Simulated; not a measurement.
## BaHfN2, space group P4/nmm: a single point

Run with an electronic-structure code, Python API.

Input file `bahfn2.extxyz`:
```text
8
Lattice="4.13241419 0.0 0.0 0.0 4.13241419 0.0 0.0 0.0 8.42759229" Properties=species:S:1:pos:R:3 pbc="T T T"
Ba    0.00000000    2.06620710    1.28339471
Ba    2.06620710    0.00000000    7.14419758
Hf    2.06620710    0.00000000    3.50070747
Hf    0.00000000    2.06620710    4.92688482
N     0.00000000    2.06620710    6.90241661
N     2.06620710    0.00000000    1.52517568
N     0.00000000    0.00000000    4.21379614
N     2.06620710    2.06620710    4.21379614
```

The script, `run_scf.py`:
```python
from pathlib import Path
import json

import dft as az
import numpy as np

system = az.Crystal.from_extxyz('bahfn2.extxyz')

setup = system.calculation()
setup = setup.scf(tolerance=1e-09, max_iterations=100)
setup = setup.kpoints(3, 3, 2, center='monkhorst-pack')
setup = setup.occupations('fixed').basis(470)
setup = setup.pseudopotentials('paw')
setup = setup.functional(exchange='pbe', correlation='lda').density()
setup = setup.potential()
setup = setup.electron_localization_function().output_files(volumetric_format='npy')
setup = setup.populations()
session = setup.session()
planned = session.plan(threads=1)
outcome = planned.execute()
r = outcome.report

print('%-22s %14.5f eV' % ('F = E - TS', r['free_energy_ev']))
print('%-22s %14.5f eV' % ('E', r['internal_energy_ev']))
print('%-22s %14.5f eV' % ('Harris-Foulkes', r['harris_foulkes_ev']))
print('%-22s %14.5f eV' % ('Fermi level', r['fermi_energy_ev']))

folder = Path(outcome.write_results('fields'))
for name in sorted(p.name for p in folder.glob('*.npy')):
    field = np.load(folder / name)
    print(f'{name:16s} {str(field.shape):16s} min {field.min():10.4f}  mean {field.mean():10.4f}  max {field.max():10.4f}')

files = Path(outcome.write_results('tables'))
print((files / 'populations.tsv').read_text())

keep = ['free_energy_ev', 'energy_sigma0_ev', 'fermi_energy_ev', 'n_iterations', 'converged', 'magnetization_mub', 'n_kpoints']
with open('bahfn2.json', 'w') as handle:
    json.dump({key: r[key] for key in keep}, handle, indent=1)
```

Output of `python run_scf.py`:
```text
F = E - TS               -45210.74378 eV
E                        -45210.74378 eV
Harris-Foulkes           -45210.74378 eV
Fermi level                  12.29633 eV
elf.npy          (30, 30, 60)     min     0.0000  mean     0.3446  max     0.8922
rho.npy          (30, 30, 60)     min     0.0146  mean     0.6393  max    35.5294
v_es.npy         (30, 30, 60)     min   -64.1758  mean     6.8682  max    16.6342
v_tot.npy        (30, 30, 60)     min   -85.4036  mean    -3.3375  max    15.0700
# site	symbol	l	j	q
# orbitals = lowdin
# n_electrons = 92.000000
# spilling = 0.008586
0	Ba	0_5S	-	1.924000
0	Ba	0_6S	-	0.419486
0	Ba	1_5P	-	5.939102
1	Ba	0_5S	-	1.924000
1	Ba	0_6S	-	0.419486
1	Ba	1_5P	-	5.939102
2	Hf	0_5S	-	1.956637
2	Hf	0_6S	-	0.505097
2	Hf	1_5P	-	5.972592
2	Hf	2_5D	-	2.715682
2	Hf	3_4F	-	13.991613
3	Hf	0_5S	-	1.956637
3	Hf	0_6S	-	0.505097
3	Hf	1_5P	-	5.972592
3	Hf	2_5D	-	2.715682
3	Hf	3_4F	-	13.991613
4	N	0_2S	-	1.697123
4	N	1_2P	-	4.605979
5	N	0_2S	-	1.697123
5	N	1_2P	-	4.605979
6	N	0_2S	-	1.517572
6	N	1_2P	-	4.360167
7	N	0_2S	-	1.517572
7	N	1_2P	-	4.360167
```

`bahfn2.json`, as written:
```json
{
 "free_energy_ev": -45210.74378467702,
 "energy_sigma0_ev": -45210.74378467702,
 "fermi_energy_ev": 12.296334014255338,
 "n_iterations": 11,
 "converged": true,
 "magnetization_mub": 0.0,
 "n_kpoints": 3
}
```

These settings explore the input space; cutoff and mesh may be short of convergence. No spin polarisation was allowed. Under fixed occupations the level called the Fermi level is the highest filled one on the SCF mesh; off the mesh a filled band can lie a little above it. Only differences from the Fermi energy are physical; the zero of the scale is a convention. Spin-orbit coupling, which matters for elements this heavy, is left out. Densities and potentials on the grid are those of the valence electrons, and inside the cores they hang on the potentials used. This cell is a computed structure, which may not be the phase found in nature.

(Lines on the test bed's own set-up are left out of the output.)

Time and hardware: of two timed runs behind this (inputs of 8 atoms), the shorter took 1.8 s of wall time and the longer 2.4 s, on one thread (processor not recorded). The program was a development build.
